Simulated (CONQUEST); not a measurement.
Runs of CONQUEST 1.3 on GaP. The structure is cubic, space group F-43m (No. 216). The conventional cell has a = 5.451 Å, b = 5.451 Å, c = 5.451 Å, α = 90.00°, β = 90.00°, γ = 90.00°. Ga (site symmetry -43m) is surrounded by 4 P at 2.36 Å. P (site symmetry -43m) has 4 Ga at 2.36 Å as nearest neighbours. 

```tsv
task	level	potentials or basis	cell	k mesh	smearing	SCF tolerance	ensemble	temperature	max steps of the ions	mesh quality	gap on the mesh (eV)	pressure (GPa)	largest force (eV/Å)
single point	PBE	PseudoDojo NC PBE, SZ, grid cutoff 120 Ha	as given	7 × 7 × 5	fermi-dirac 0.05 eV	1e-06	-	-	-	not flagged	(a)	9.1	-
single point	PBE	PseudoDojo NC PBE, DZP, grid cutoff 200 Ha	atoms moved at random, drawn with an rms of 0.05 Å	7 × 7 × 5	fermi-dirac 0.05 eV	1e-06	-	-	-	not flagged	1.36	3.5	0.58
single point	PBE	PseudoDojo NC PBE, DZ, grid cutoff 120 Ha	as given	7 × 7 × 5	fermi-dirac 0.05 eV	1e-06	-	-	-	not flagged	(b)	5.0	-
single point	PBE	PseudoDojo NC PBE, DZP, grid cutoff 100 Ha	atoms moved at random, drawn with an rms of 0.05 Å	7 × 7 × 5	fermi-dirac 0.05 eV	1e-06	-	-	-	not flagged	1.36	3.5	0.60
single point	PBE	PseudoDojo NC PBE, SZ, grid cutoff 120 Ha	atoms moved at random, drawn with an rms of 0.05 Å	7 × 7 × 5	fermi-dirac 0.05 eV	1e-06	-	-	-	not flagged	1.95	9.1	0.75
single point	PBE	PseudoDojo NC PBE, DZP, grid cutoff 150 Ha	atoms moved at random, drawn with an rms of 0.05 Å	7 × 7 × 5	fermi-dirac 0.05 eV	1e-06	-	-	-	not flagged	1.36	3.5	0.58
single point	PBE	PseudoDojo NC PBE, SZP, grid cutoff 120 Ha	as given	7 × 7 × 5	fermi-dirac 0.05 eV	1e-06	-	-	-	not flagged	1.67	6.8	-
```

Alike in all rows: no spin polarisation.

Q: Fill in the values left out.

A: (a) 2.12; (b) 1.81.

Caveats: the basis of atomic orbitals isn't converged, which shifts pressures, moduli and gaps; an odd mesh through Γ misses points on the zone boundary, where band edges often lie (some runs); the atomic basis is small (some runs); the box holds several primitive cells, so bands are folded and the points are those of the box's own zone (some runs); the run breaks the cell's symmetry a little (some runs).

A k mesh can miss the band edges, and the runs leave out spin-orbit coupling on Ga.

Cost: 7 timed runs behind this (PBE single point) took 24 to 95 s of wall time each (median 56 s), on one thread of Intel Xeon 6975P-C (Granite Rapids) or Intel Xeon Platinum 8259CL (Skylake/Cascade Lake). Launch command: `Conquest`. The hosts were shared, so the times are rough.
